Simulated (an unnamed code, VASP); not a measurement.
This is a calculation of CuI for VASP 6.6.1.

The input INCAR:

```
PREC     = Accurate       # precision mode
ENCUT    = 520            # plane-wave cutoff, eV
EDIFF    = 1E-7           # SCF threshold, eV
ISMEAR   = -1             # smearing method
SIGMA    = 0.05           # smearing width, eV
LREAL    = False          # projectors in reciprocal space
LASPH    = True           # aspherical terms in the spheres
NELM     = 80             # most SCF steps
ALGO     = Normal         # electronic algorithm
ISIF     = 2              # what is computed and relaxed
LWAVE    = False          # write WAVECAR
LCHARG   = False          # write CHGCAR
GGA      = PE             # functional
NBANDS   = 26             # bands
```

The input KPOINTS:

```
regular mesh
0
Gamma
  7 7 4
```

The input POSCAR:

```
CuI
1.0
    4.2220161286      0.0000000000      0.0000000000
   -2.1110080643      3.6563732225      0.0000000000
    0.0000000000      0.0000000000      6.9452655108
I Cu
2 2
Direct
    0.6666666667      0.3333333333      0.8850000000
    0.3333333333      0.6666666667      0.3850000000
    0.6666666667      0.3333333333      0.5000000000
    0.3333333333      0.6666666667      0.0000000000
```

Potentials or basis: VASP PAW PBE potentials, release 64 (I, Cu).

The run is started by

```console
$ cat potpaw_PBE.64/I/POTCAR potpaw_PBE.64/Cu/POTCAR > POTCAR
$ mpirun -np 1 vasp_std > vasp.out
```

**Question.** Translate it to the unnamed code. Potentials there: unnamed-code PAW.

**Answer.** As run (the cutoff follows the program's own potentials):

input.yaml

```yaml
crystal:
  lattice:
    - [4.2220161286, 0.0, 0.0]
    - [-2.1110080643, 3.6563732225, 0.0]
    - [0.0, 0.0, 6.9452655108]
  atoms:
    - { symbol: I, position: [0.6666666667, 0.3333333333, 0.885] }
    - { symbol: I, position: [0.3333333333, 0.6666666667, 0.385] }
    - { symbol: Cu, position: [0.6666666667, 0.3333333333, 0.5] }
    - { symbol: Cu, position: [0.3333333333, 0.6666666667, 0.0] }
hamiltonian:
  xc: pbe
  pseudopotentials: { kind: paw }
kpoints:
  mp_grid: { grid: [7, 7, 4] }
scf:
  occupations: { method: fermi_dirac, width: 0.05 }
output:
  forces: true
  stress: true
  eigenvalues: true
```

Potentials or basis: unnamed-code PAW.

Command:

```bash
$ dft run input.yaml --threads 2 --pin off --max-ram 5120MiB --backend cpu --events-out ev --progress --plain --runs-dir out
```

Both were run:

|  | VASP | unnamed code | unnamed code less VASP |
| --- | --- | --- | --- |
| gap on the k mesh at the Fermi level (eV) | 1.29 | 1.27 | -0.023 |
| least direct gap on the mesh (eV) | 1.29 | 1.27 | -0.023 |
| pressure (GPa) | 2.3 | 2.2 | -0.03 |
| largest component of the traceless stress (GPa) | 1.04 | 1.03 | -0.003 |
| rms of the force components (eV/Å) | 0.129 | 0.128 | -0.0007 |

Atom by atom the forces differ by 0.001 eV/Å (rms over components). The two sets of potentials don't hold the same shells in valence.

Caveats: spin-orbit coupling is left out, which moves the levels of the heavy elements; odd divisions of the mesh miss points on the zone boundary, where band edges often lie, so the gap on the mesh can be too wide (unnamed code).

How long it took:

- unnamed code: 4.9 s of wall time on 2 threads of an Arm Neoverse V2, started by `dft run input.yaml --threads 2 --pin off --max-ram 5120MiB --backend cpu --events-out ev --progress --plain --runs-dir out`.

Each run was timed once on a shared host, so it is rough. A time includes anything else that the run computed. The unnamed code was a development build. These times show the scale of the cost.
